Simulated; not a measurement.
Trial inputs on SrCl$_{2}$

All trials start from this input:

```yaml
crystal:
  lattice:
    - [0.0, 3.4855, 3.4855]
    - [3.4855, 0.0, 3.4855]
    - [3.4855, 3.4855, 0.0]
  atoms:
    - { symbol: Sr, position: [0.0, 0.0, 0.0] }
    - { symbol: Cl, position: [0.25, 0.25, 0.25] }
    - { symbol: Cl, position: [0.75, 0.75, 0.75] }
basis:
  ecutwfc: 420
kpoints:
  mp_grid: { grid: [4, 4, 4] }
hamiltonian:
  xc: pbe
scf:
  occupations: { method: gaussian, width: 0.1 }
output:
  forces: true
  stress: true
  eigenvalues: true
```

Command:

```bash
dft run input.yaml --threads 1 --pin off --max-ram 1331MiB --backend cpu --events-out ev --progress --plain --runs-dir out
```

The run converges in 6 SCF iterations on 8 irreducible k-points: pressure 1.08 GPa, gap on the sampled k-points 5.35 eV.

Settings here are deliberately varied, not converged. Each trial's input is given as a difference from the reference's; energies are extrapolated to zero smearing where there is one, and pressure is positive in compression. Charged cells sit in a uniform background, and their pressures hang on that convention.

Question: Trial 1:

```diff
 crystal:
   lattice:
-    - [0.0, 3.4855, 3.4855]
-    - [3.4855, 0.0, 3.4855]
-    - [3.4855, 3.4855, 0.0]
+    - [0.0, 3.6088825364, 3.6088825364]
+    - [3.6088825364, 0.0, 3.6088825364]
+    - [3.6088825364, 3.6088825364, 0.0]
 scf:
+  n_extra_bands: 0
+  max_iter: 55
```

What does the program give?

Answer: The program refuses the input:

```text
Error: inconsistent input (scf.n_extra_bands, scf.occupations.method): n_bands = 12 leaves no empty band above the 12 bands per channel that the deck's 24 electrons occupy, and the occupations search for the Fermi level (a smearing at a finite width, or tetrahedra): a level found among occupied bands alone can fill a metal as an insulator …
```

Next try, with these keys changed back:

```diff
 scf:
-  n_extra_bands: 0
```

The run converges in 7 SCF iterations on 8 irreducible k-points: energy 13.0 meV per atom above the reference, pressure -2.11 GPa, gap on the sampled k-points 4.96 eV.

Question: Trial 2 (origin moved):

```diff
 crystal:
   atoms:
-    - { symbol: Sr, position: [0.0, 0.0, 0.0] }
-    - { symbol: Cl, position: [0.25, 0.25, 0.25] }
-    - { symbol: Cl, position: [0.75, 0.75, 0.75] }
+    - { symbol: Sr, position: [0.408, 0.083, 0.787] }
+    - { symbol: Cl, position: [0.658, 0.333, 1.037] }
+    - { symbol: Cl, position: [1.158, 0.833, 1.537] }
-basis:
-  ecutwfc: 420
+basis: {}
 hamiltonian:
-  xc: pbe
+  xc: pbesol
 scf:
+  max_iter: 60
```

How does this run end?

Answer: The run converges in 6 SCF iterations on 8 irreducible k-points: pressure -0.98 GPa, gap on the sampled k-points 5.15 eV.

Question: Trial 3:

```diff
 kpoints:
-  mp_grid: { grid: [4, 4, 4] }
+  mp_grid: { grid: [1, 5, 1] }
 hamiltonian:
+  hubbard: { sites: [{ species: Cl, l: p, u_eff: 1.1 }] }
 scf:
+  lower_state_search: "off"
```

What happens?

Answer: The run converges in 7 SCF iterations on 3 irreducible k-points: pressure -0.98 GPa, largest force 0.196 eV/Å, gap on the sampled k-points 6.19 eV. It warns that the mesh lowers the symmetry. Under a U the state reached may not be the lowest.

Question: Trial 4 (atoms moved):

```diff
 crystal:
   atoms:
-    - { symbol: Sr, position: [0.0, 0.0, 0.0] }
-    - { symbol: Cl, position: [0.25, 0.25, 0.25] }
-    - { symbol: Cl, position: [0.75, 0.75, 0.75] }
+    - { symbol: Sr, position: [-0.0014258607, 0.0114939245, -0.0293939648] }
+    - { symbol: Cl, position: [0.2136784633, 0.311852496, 0.2585194647] }
+    - { symbol: Cl, position: [0.732138198, 0.6333619614, 0.7802766143] }
 kpoints:
-  mp_grid: { grid: [4, 4, 4] }
+  mp_grid: { grid: [2, 2, 2] }
 hamiltonian:
-  xc: pbe
+  xc: lda
 scf:
-  occupations: { method: gaussian, width: 0.1 }
+  occupations: { method: fixed }
+  n_extra_bands: 0
+  convergence: { dr2_threshold: "1e-11 eV" }
+  max_iter: 84
```

How does this run end?

Answer: The run converges in 9 SCF iterations on 8 irreducible k-points: pressure 2.44 GPa, largest force 3.040 eV/Å, gap on the sampled k-points 4.28 eV.

Question: Trial 5 (strained):

```diff
 crystal:
   lattice:
-    - [0.0, 3.4855, 3.4855]
-    - [3.4855, 0.0, 3.4855]
-    - [3.4855, 3.4855, 0.0]
+    - [0.5325497955, 3.2953125975, 3.0502374758]
+    - [3.7394878645, 0.1994812321, 3.3833060392]
+    - [3.7157347203, 3.6046280167, 0.2232343763]
 scf:
+  lower_state_search: "off"
```

What happens?

Answer: The run converges in 6 SCF iterations on 36 irreducible k-points: energy 369 meV per atom above the reference, pressure 15.12 GPa, largest force 2.188 eV/Å, gap on the sampled k-points 4.88 eV.

Question: Trial 6:

```diff
 hamiltonian:
-  xc: pbe
+  xc: lda
```

What does the program give?

Answer: The run converges in 6 SCF iterations on 8 irreducible k-points: pressure -2.77 GPa, gap on the sampled k-points 4.89 eV.

Question: Trial 7:

```diff
 basis:
-  ecutwfc: 420
+  ecutwfc: "33 Ry"
+  ecutrho_ratio: 8
```

What happens?

Answer: The run converges in 6 SCF iterations on 8 irreducible k-points: energy 0.02 meV per atom below the reference, pressure 1.08 GPa, gap on the sampled k-points 5.35 eV.

Question: Trial 8:

```diff
+total_charge: 1
 scf:
-  occupations: { method: gaussian, width: 0.1 }
+  occupations: { method: tetrahedron_uncorrected }
+  mixing: { beta: 0.12, globalisation: backtrack }
+  convergence: { dr2_threshold: "1e-6 eV" }
+  max_iter: 59
```

What happens?

Answer: The run converges in 15 SCF iterations on 8 irreducible k-points: pressure 5.62 GPa (with the neutralising background of the charged cell), no gap. It warns that the printed bands weren't solved further after the SCF; that the SCF threshold is loose for the forces; that the SCF threshold is loose for the stress.

Question: Trial 9:

```diff
 basis:
-  ecutwfc: 420
+  ecutwfc: 320
+  ecutrho_ratio: 4
+  xc_grid: 3
 hamiltonian:
-  xc: pbe
+  xc: pw92
 scf:
-  occupations: { method: gaussian, width: 0.1 }
+  occupations: { method: fermi_dirac, width: 0.2 }
+  eigensolver: { kind: davidson }
+  max_iter: 88
```

How does this run end?

Answer: The run converges in 6 SCF iterations on 8 irreducible k-points: pressure -2.76 GPa, gap on the sampled k-points 4.89 eV. It warns that the cutoff lies under the recommended one, 420 eV for these potentials.

Question: Trial 10:

```diff
-basis:
-  ecutwfc: 420
+basis: {}
 hamiltonian:
+  pseudopotentials: { kind: nc }
 scf:
+  mixing: { algorithm: anderson }
+  max_iter: 73
+accuracy: medium
```

What happens?

Answer: The run converges in 7 SCF iterations on 8 irreducible k-points: at 925 eV, the cutoff that these potentials take when none is typed, pressure 1.06 GPa, gap on the sampled k-points 5.35 eV.

Question: Trial 11:

```diff
 hamiltonian:
+  dispersion: d4
 scf:
+  max_iter: 80
+  convergence: { dr2_threshold: "1e-10 eV" }
```

How does this run end?

Answer: The run converges in 8 SCF iterations on 8 irreducible k-points: pressure -0.04 GPa, gap on the sampled k-points 5.35 eV.

Question: Trial 12:

```diff
 basis:
-  ecutwfc: 420
+  ecutwfc: "9 Ha"
 kpoints:
-  mp_grid: { grid: [4, 4, 4] }
+  mp_grid: { grid: [5, 2, 4] }
+  gamma: true
 scf:
+  max_iter: 91
 output:
+  populations: true
```

How does this run end?

Answer: The program refuses the input:

```text
Error: YAML parse error: error: line 14 column 3: unknown field `gamma`, expected one of mp_grid, list, band_path, initial_grid, further_shifts
```

Next try, without the unknown key:

```diff
 kpoints:
-  gamma: true
```

The run converges in 6 SCF iterations on 22 irreducible k-points: energy 70.1 meV per atom above the reference, pressure 1.07 GPa (unreliable at so low a cutoff), largest force 0.007 eV/Å (unreliable too), gap on the sampled k-points 5.35 eV. It warns that the cutoff lies under the recommended one, 420 eV for these potentials; that the mesh lowers the symmetry.

Wall-clock times with 3 atoms in the input, where recorded: LDA single point (3 runs), 2.3 to 2.4 s each; PBE+U single point, 2.7 s; PBE+D4 single point, 3.2 s; PBEsol single point, 3.3 s; PBE single point (7 runs), 2.5 to 5.5 s each. They ran on one thread (processor not recorded). This isn't a like-for-like benchmark. The program was a development build.
